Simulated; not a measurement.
Take a crystal in which B has been replaced by Ga on all its sites, with the cell rescaled by a rough guess (in some cases also distorted within its space group) and nothing relaxed:

```
Ga N
1.0
     0.00000    3.95999    2.45405
     1.41803    0.00000    2.45405
     1.41803    3.95999    0.00000
Ga N
1 1
Direct
  0.00005 0.00005 0.99995
  0.66665 0.66665 0.33335
```

These are results of DFT PBE, scalar-relativistic, plane waves, PAW, not measurements.

Plane waves to 420 eV, a k mesh through Γ of 12×12×12 on the computed 2-atom cell and Gaussian smearing (0.02 eV); no spin polarisation.

Question: What pressure does the cell carry?

Answer: The pressure is 80.1 GPa (positive in compression), so the cell would expand.

Question: Is it a metal on this mesh?

Answer: No: the gap is 1.82 eV, the least direct gap 1.82 eV.

Question: What is its energy against the elements in their standard states?

Answer: +1.043 eV/atom at this unrelaxed geometry, with the elements in the same functional.

The cell holds layers, and where no dispersion correction was added their binding is poorly described.

This form isn't the usual stable structure of the compound.

Cost: 3 timed runs behind this (inputs of 2 to 4 atoms) took 3.4 to 28 s of wall time each, on one thread (processor not recorded). Among them: PBE single point, 3.4 s. The program was a development build.
